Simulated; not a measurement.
A plane-wave DFT run (scalar-relativistic PAW potentials unless the input names others): input and command.

```yaml
crystal:
  lattice:
    - [1.9061559669, -5.18468361, 0.0]
    - [1.9061559669, 5.18468361, 0.0]
    - [0.0, 0.0, 4.1312221336]
  atoms:
    - { symbol: Ni, position: [0.5719197412, 0.4280802588, 0.25] }
    - { symbol: Ni, position: [0.4280802588, 0.5719197412, 0.75] }
    - { symbol: Bi, position: [0.8619394865, 0.1380605135, 0.25] }
    - { symbol: Bi, position: [0.1380605135, 0.8619394865, 0.75] }
basis:
  ecutwfc: 420
kpoints:
  mp_grid: { grid: [12, 12, 10] }
hamiltonian:
  xc: lda+u
scf:
  occupations: { method: gaussian, width: 0.1 }
  max_iter: 75
output:
  forces: true
  eigenvalues: true
  stress: true
```

```bash
dft run input.yaml --threads 1 --pin off --max-ram 2560MiB --backend cpu --events-out ev --progress --plain --runs-dir out
```

Problem. What is wrong with this input?

Solution. The program refuses it, because of an unknown functional (hamiltonian.xc: "pbe" → "lda+u"). With the sound run's settings it is accepted.

Abridged log:
```
Error: YAML parse error: error: line 16 column 7: hamiltonian.xc: unknown variant `lda+u`, expected one of `lda`, `lda-pw`, `pw92`, `pbe`, `pbesol`, `rpbe`, `revpbe`, `blyp`, `pbe0`, `revpbe0`, `b3lyp`, `b3lyp5`, `hse06`, `wpbeh`, `hiss`, `lc_wpbe`, `cam_b3lyp`, `hf`, `r2scan`, `r2scanh`, `r2scan0`, `r2scan50`
  --> <input>:16:7
   |
14 |   mp_grid: { grid: [12, 12, 10] }
15 | hamiltonian:
16 |   xc: lda+u
   |       ^ hamiltonian.xc: unknown variant `lda+u`, expected one of `lda`, `lda-pw`, `pw92`, `pbe`, `pbesol`, `rpbe`, `revpbe`, `blyp`, `pbe0`, `revpbe0`, `b3lyp`, `b3lyp5`, `hse06`, `wpbeh`, `hiss`, `lc_wpbe`, `cam_b3lyp`, `hf`, `r2scan`, `r2scanh`, `r2scan0`, `r2scan50`
17 | scf:
18 |   occupations: { method: gaussian, width: 0.1 }
   |
```